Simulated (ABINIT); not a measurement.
**SiC (Moissanite 3C): single point with PBE**

**What was measured.**

From “Insight into the structural, elastic and electronic properties of a new orthorhombic 6O-SiC polytype”, 2020, pmc:7200658, for a bulk crystal of SiC: band gap 2.4 eV (indirect).

The system is SiC (Moissanite 3C).

```
Si C
1.0
     0.00000    2.17900    2.17900
     2.17900    0.00000    2.17900
     2.17900    2.17900    0.00000
Si C
1 1
Direct
  0.00000 0.00000 0.00000
  0.75000 0.75000 0.75000
```

* Program: ABINIT 10.8.3 (patched build)
* Task: single point
* Functional: PBE
* Potentials or basis: JTH PAW PBE v2.0
* Cutoff: 544 eV
* k mesh: 8 × 8 × 8
* Occupations: fermi-dirac, width 0.05 eV
* Spin: no spin polarisation

```
Pressure                                              : 2.8 GPa
Band gap on the k mesh                                : 1.36 eV, indirect (least direct gap 4.57 eV)
Valence electrons inside the program's atomic spheres : Si 1.69; C 2.56
```

Levels at points of the mesh, in eV from the valence-band top:
| k point | band 2 | band 3 | band 4 | band 5 | band 6 | band 7 |
| --- | --- | --- | --- | --- | --- | --- |
| (0.00, 0.00, 0.00) | 0.00 | 0.00 | 0.00 | 6.18 | 7.27 | 7.27 |
| (0.50, 0.00, 0.00) | -8.56 | -1.07 | -1.07 | 5.42 | 7.24 | 7.24 |
| (0.50, 0.50, 0.00) | -7.83 | -3.21 | -3.21 | 1.36 | 4.32 | 14.10 |

It took 6.3 s on 1 thread of Arm Neoverse V1, on a shared host, peak memory 0.11 GiB.

Against the measured gap of SiC, 2.4 eV (indirect; quoted in “Insight into the structural, elastic and electronic properties of a new orthorhombic 6O-SiC polytype”, 2020, pmc:7200658), the calculated 1.36 eV is off by -1.04 eV. The value is that of PBE on a finite k mesh, which can miss the band edges, without temperature or zero-point motion. Semilocal functionals fall short of measured gaps as a rule.
